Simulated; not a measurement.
# Relaxation: K2NaCrF6

Run with:

```bash
dft run input.yaml --threads 2 --pin off --max-ram 4096MiB --backend cpu --events-out ev --progress --plain --runs-dir out
```

The input file (plane waves):

```yaml
crystal:
  lattice:
    - [0.0, 4.12637464, 4.12637464]
    - [4.12637464, 0.0, 4.12637464]
    - [4.12637464, 4.12637464, 0.0]
  atoms:
    - { symbol: Cr, position: [0.0, 0.0, 0.0], spin: 3.0 }
    - { symbol: F, position: [0.7707, 0.2293, 0.2293] }
    - { symbol: F, position: [0.2293, 0.7707, 0.2293] }
    - { symbol: F, position: [0.2293, 0.7707, 0.7707] }
    - { symbol: F, position: [0.7707, 0.2293, 0.7707] }
    - { symbol: F, position: [0.2293, 0.2293, 0.7707] }
    - { symbol: F, position: [0.7707, 0.7707, 0.2293] }
    - { symbol: K, position: [0.25, 0.25, 0.25] }
    - { symbol: K, position: [0.75, 0.75, 0.75] }
    - { symbol: Na, position: [0.5, 0.5, 0.5] }
kpoints:
  mp_grid: { grid: [5, 5, 5], shift: [0, 0, 0] }
magnetization:
  spin_polarized: true
scf:
  occupations: { method: fermi_dirac }
  lower_state_search: "off"
hamiltonian:
  pseudopotentials: { kind: paw }
  xc: pbe
basis:
  ecutwfc: 420
  fft_grid_basis: typed
relax:
  max_steps: 80
  cell: { p_target: 0.0 }
output:
  forces: true
  stress: true
  eigenvalues: true
  bader: true
  populations: true
  elf: true
  write_potential: true
  volumetric_format: npy
  dos:
    e_range: [-12, 8]
    de: 0.05
    projected: { site_lists: { Cr: [Cr], F: [F], K: [K], Na: [Na] } }
  write_density: true
checkpoint:
  read: saved_state
```

Origin of the cell: a database entry, scaled a little.

The smearing width isn't typed, so it takes its default of 0.1 eV.

The saved state is a converged single point of the same cell, with its larger moments on Cr1 up.

Steps («new basis» is an SCF on plane waves selected anew at the same cell):

```
step  ΔF (meV/atom)  max force component (eV/Å)  P (GPa)  volume (Å³)  SCF iterations   step was
   1            0.0                       0.528     4.13       140.52              10   accepted
   2           -6.5                       0.209     1.52       144.69               8   accepted
   3           -7.1                       0.017     0.08       147.12               6   accepted
   4           -7.1                       0.001     0.00       147.22               5   accepted
   5          -10.1                       0.002     0.40       147.22               8  new basis
   6           -9.9                       0.006     0.09       148.17               5   accepted
   7           -9.8                       0.001     0.00       148.52               6   accepted
   8          -10.2                       0.001     0.02       148.52               6  new basis
```

Step 1, with forces in eV/Å:

```xyz
10
Lattice="0.000 4.126 4.126 4.126 0.000 4.126 4.126 4.126 0.000" Properties=species:S:1:pos:R:3:forces:R:3 pbc="T T T" step=1
Cr    0.000    0.000    0.000    0.000    0.000    0.000
F     1.892    4.126    4.126    0.528    0.000    0.000
F     4.126    1.892    4.126    0.000    0.528    0.000
F     6.360    4.126    4.126   -0.528    0.000    0.000
F     4.126    6.360    4.126    0.000   -0.528    0.000
F     4.126    4.126    1.892    0.000    0.000    0.528
F     4.126    4.126    6.360    0.000    0.000   -0.528
K     2.063    2.063    2.063    0.000    0.000    0.000
K     6.190    6.190    6.190    0.000    0.000    0.000
Na    4.126    4.126    4.126    0.000    0.000    0.000
```

Step 2, with forces in eV/Å:

```xyz
10
Lattice="0.000 4.167 4.167 4.167 0.000 4.167 4.167 4.167 0.000" Properties=species:S:1:pos:R:3:forces:R:3 pbc="T T T" step=2
Cr    0.000    0.000    0.000    0.000    0.000    0.000
F     1.913    4.167    4.167    0.209    0.000    0.000
F     4.167    1.913    4.167    0.000    0.209    0.000
F     6.420    4.167    4.167   -0.209    0.000    0.000
F     4.167    6.420    4.167    0.000   -0.209    0.000
F     4.167    4.167    1.913    0.000    0.000    0.209
F     4.167    4.167    6.420    0.000    0.000   -0.209
K     2.083    2.083    2.083    0.000    0.000    0.000
K     6.250    6.250    6.250    0.000    0.000    0.000
Na    4.167    4.167    4.167    0.000    0.000    0.000
```

Step 3, with forces in eV/Å:

```xyz
10
Lattice="0.000 4.190 4.190 4.190 0.000 4.190 4.190 4.190 0.000" Properties=species:S:1:pos:R:3:forces:R:3 pbc="T T T" step=3
Cr    0.000    0.000    0.000    0.000    0.000    0.000
F     1.927    4.190    4.190    0.017    0.000    0.000
F     4.190    1.927    4.190    0.000    0.017    0.000
F     6.453    4.190    4.190   -0.017    0.000    0.000
F     4.190    6.453    4.190    0.000   -0.017    0.000
F     4.190    4.190    1.927    0.000    0.000    0.017
F     4.190    4.190    6.453    0.000    0.000   -0.017
K     2.095    2.095    2.095    0.000    0.000    0.000
K     6.285    6.285    6.285    0.000    0.000    0.000
Na    4.190    4.190    4.190    0.000    0.000    0.000
```

Step 5, with forces in eV/Å:

```xyz
10
Lattice="0.000 4.191 4.191 4.191 0.000 4.191 4.191 4.191 0.000" Properties=species:S:1:pos:R:3:forces:R:3 pbc="T T T" step=5
Cr    0.000    0.000    0.000    0.000    0.000    0.000
F     1.928    4.191    4.191    0.002    0.000    0.000
F     4.191    1.928    4.191    0.000    0.002    0.000
F     6.454    4.191    4.191   -0.002    0.000    0.000
F     4.191    6.454    4.191    0.000   -0.002    0.000
F     4.191    4.191    1.928    0.000    0.000    0.002
F     4.191    4.191    6.454    0.000    0.000   -0.002
K     2.095    2.095    2.095    0.000    0.000    0.000
K     6.286    6.286    6.286    0.000    0.000    0.000
Na    4.191    4.191    4.191    0.000    0.000    0.000
```

Step 8, with forces in eV/Å:

```xyz
10
Lattice="0.000 4.203 4.203 4.203 0.000 4.203 4.203 4.203 0.000" Properties=species:S:1:pos:R:3:forces:R:3 pbc="T T T" step=8
Cr    0.000    0.000    0.000    0.000    0.000    0.000
F     1.930    4.203    4.203    0.001    0.000    0.000
F     4.203    1.930    4.203    0.000    0.001    0.000
F     6.477    4.203    4.203   -0.001    0.000    0.000
F     4.203    6.477    4.203    0.000   -0.001    0.000
F     4.203    4.203    1.930    0.000    0.000    0.001
F     4.203    4.203    6.477    0.000    0.000   -0.001
K     2.102    2.102    2.102    0.000    0.000    0.000
K     6.305    6.305    6.305    0.000    0.000    0.000
Na    4.203    4.203    4.203    0.000    0.000    0.000
```

```yaml
Free_energy_lowered_by: 10.2 meV/atom
Volume_change: 5.70 %
Final_pressure: 0.02 GPa
Relaxation_steps_listed: 8
Formation_energy_elements_under_the_same_functional_gases_as_molecules_uncorrected: -2.836 eV/atom
Site_moments_at_the_end_small_spheres_which_read_low: Cr1 +2.4 μB
Total_moment: 3.00 μB
```

Caveats: the relaxation held the start's symmetry, so the end may be a saddle point.

It ran for 59 s on 2 threads of Arm Neoverse V2 (shared host), peak memory 0.52 GiB, from a saved density.
